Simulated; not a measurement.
Here is an unrelaxed guess for Ti₆O.

```
Ti O
1.0
    -3.02608    3.02608    3.02608
     3.02608   -3.02608    3.02608
     3.02608    3.02608   -3.02608
Ti O
6 1
Direct
  0.00000 0.32602 0.32602
  0.00000 0.67398 0.67398
  0.32602 0.00000 0.32602
  0.67398 0.00000 0.67398
  0.32602 0.32602 0.00000
  0.67398 0.67398 0.00000
  0.00000 0.00000 0.00000
```

Theory: DFT PBE, scalar-relativistic, plane waves, PAW. Plane waves to 420 eV, a k mesh through Γ of 4×4×4 on the computed 7-atom cell and Gaussian smearing (0.10 eV); collinear spin from starting moments 1.0 1.0 1.0 1.0 1.0 1.0 0.0 μB.

Formation energies are uncorrected and refer to the elements' standard structures at the same level (O₂ as a molecule).

Question: Estimate its pressure, forces and energy as it stands.

Answer: The pressure is 2.7 GPa (it wants to expand), the largest force is 1.33 eV/Å, and the energy is −0.06 eV/atom against the elements. The shortest distance is 1.97 Å.

Question: Is it a good guess?

Answer: A good one: relaxing gains under 0.1 eV/atom (the start's value is from the coarse mesh, so the gain is rough) in 10 ionic steps and ends at −0.09 eV/atom on the finer mesh. The symmetry stays Im-3m (No. 229). The volume per atom stays near 15.8 Å³. The shortest distance goes from 1.97 Å (Ti–O) to 2.01 Å (Ti–Ti). Conventional cell: a = 6.049 Å. Ti is surrounded by 1 Ti at 2.01 Å, 1 O at 2.02 Å, 4 Ti at 2.86 Å and 8 Ti at 3.34 Å; around O lie 6 Ti at 2.02 Å.

The last run used a 10×10×10 mesh for its 7-atom cell and Gaussian smearing of 0.10 eV. The relaxation can't lower the symmetry of the start, and the grade says only how near the guess is to its own end. A later test with randomly moved atoms came back to the same energy, though modes that don't fit the test's cell weren't probed. Another cell of Ti6O relaxed alike, in P-31m (a cell as deposited in COD), lies 0.72 eV/atom lower, so this cell isn't the stable form at this level.

Wall time of the runs with 7 atoms in the input, where recorded: PBE single point, 3.7 s; PBE cell relaxation (3 runs), 15 to 49 s each. They ran on one thread of AMD EPYC 9R45 (Zen 5). Launch command: `dft run input.yaml --threads 1 --pin off --max-ram 2560MiB --backend cpu --events-out ev --progress --plain --runs-dir out`. The times give a sense of scale, and aren't a controlled comparison. The hosts were shared, and the program was a development build.
